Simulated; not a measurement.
# Response of ZnPt to small distortions

```xyz
2
Lattice="2.8509 0.0000 0.0000 0.0000 2.8509 0.0000 0.0000 0.0000 3.4946" Properties=species:S:1:pos:R:3 pbc="T T T"
Zn    1.4254    1.4254    1.7473
Pt    0.0000    0.0000    0.0000
```

Atoms are numbered in the order listed.

Structure from Materials Project entry mp-894 (possibly hypothetical), not relaxed further.

No spin–orbit coupling, which matters for the heavy atoms here.

The calculation used an electronic-structure code, DFT, r2SCAN, all-electron PAW with datasets made for the crystal, scalar-relativistic.

Settings: a Γ-centred 12×12×9 k mesh, Fermi–Dirac smearing of 0.05 eV, cutoff 280 eV (chosen by the program for this cell), no spin polarisation.

The unchanged cell is at -0.69 GPa, so energy changes include a term −P ΔV where the volume moves.

In a metal, stresses and small energies carry noise from the k mesh.

x, y and z are the Cartesian axes of the cell as listed; fractional coordinates follow a strain, and an engineering shear is twice the off-diagonal strain component.

Task: One change gave: energy change +8 meV/atom; stress change (xx, yy, zz, yz, xz, xy) -2.01, -2.01, 2.70, 0.00, 0.00, 0.00 GPa, compression positive. Which change was it?
A. atom 2 (Pt) moved by (0.0000, 0.0000, 0.0300) Å
B. z strained by -4 % at fixed volume
C. x and y strained by -1 %, z held

Result: B. For x and y strained by -1 %, z held: energy change +3 meV/atom; stress change (xx, yy, zz, yz, xz, xy) 4.64, 4.64, 3.35, 0.00, 0.00, 0.00 GPa, compression positive. For atom 2 (Pt) moved by (0.0000, 0.0000, 0.0300) Å: energy change +2 meV/atom; stress change (xx, yy, zz, yz, xz, xy) 0.10, 0.10, 0.07, 0.00, 0.00, 0.00 GPa, compression positive; change of the force on Pt2 (0.000, 0.000, -0.207) eV/Å.

Task: What force constant does this one finite step give for Pt2 along its displacement (all its periodic images move with it)?

Result: k = −ΔF·u/|u|² = 6.89 eV/Å², so the force pulls the atom back.

Cost: 4 timed runs behind this (inputs of 2 atoms) took 20 to 40 s of wall time each, on one thread of Arm Neoverse V1 (where recorded). Launch command of the longest: `dft run input.yaml --threads 1 --pin off --max-ram 2048MiB --backend cpu --events-out ev --progress --plain --runs-dir out`. Some hosts were shared, so the times are rough. The program was a development build.
